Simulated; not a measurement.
TiTeSe:

```
CELL_PARAMETERS angstrom
3.68513 0.00000 0.00000
-1.84256 3.19141 0.00000
0.00000 0.00000 6.63475
ATOMIC_POSITIONS crystal
Te 0.66667 0.33333 0.25167
Se 0.33333 0.66667 0.76962
Ti 0.00000 0.00000 0.97872
```

The cell comes from a database or a generator and needn't be the stable form of this composition.

Base run:

```yaml
Program: an electronic-structure code
Functional: PBEsol
Potentials_or_basis: all-electron LAPW, scalar-relativistic
Cutoff: 270 eV
Density_cutoff: 1081 eV
Basis_error_allowed: 0.001 eV/atom
k_mesh: 8 × 8 × 4
Occupations: fermi-dirac, width 0.05 eV
Spin: no spin polarisation
```

Its results: pressure -2.7 GPa; largest force 0.104 eV/Å.

Problem. After a change of settings the same cell gave: pressure -4.6 GPa; largest force 0.317 eV/Å. Which change was it?
A. potentials or basis from all-electron LAPW, scalar-relativistic to all-electron PAW datasets made for the crystal
B. functional from PBEsol to LDA; basis error allowed from 0.001 eV/atom to 0.002 eV/atom
C. potentials or basis from all-electron LAPW, scalar-relativistic to all-electron LAPW, non-relativistic; basis error allowed from 0.001 eV/atom to 0.002 eV/atom
D. basis error allowed from 0.001 eV/atom to 0.002 eV/atom

Solution. B.

Caveats: this functional lacks dispersion, which binds the layers, so the pressure and a relaxed spacing across them are unreliable (some runs).

Not every run made on this cell is shown here.

Wall time of the runs with 3 atoms in the input: PBEsol single point, 14 s on 2 threads of Intel Xeon Platinum 8488C (Sapphire Rapids); LDA band structure, 24 s on 2 threads of Arm Neoverse V2; PBEsol band structure (4 runs), 24 to 33 s each on 2 threads of Arm Neoverse V1. Each time covers all that its run computed. The hosts were shared with other jobs. The program was a development build.
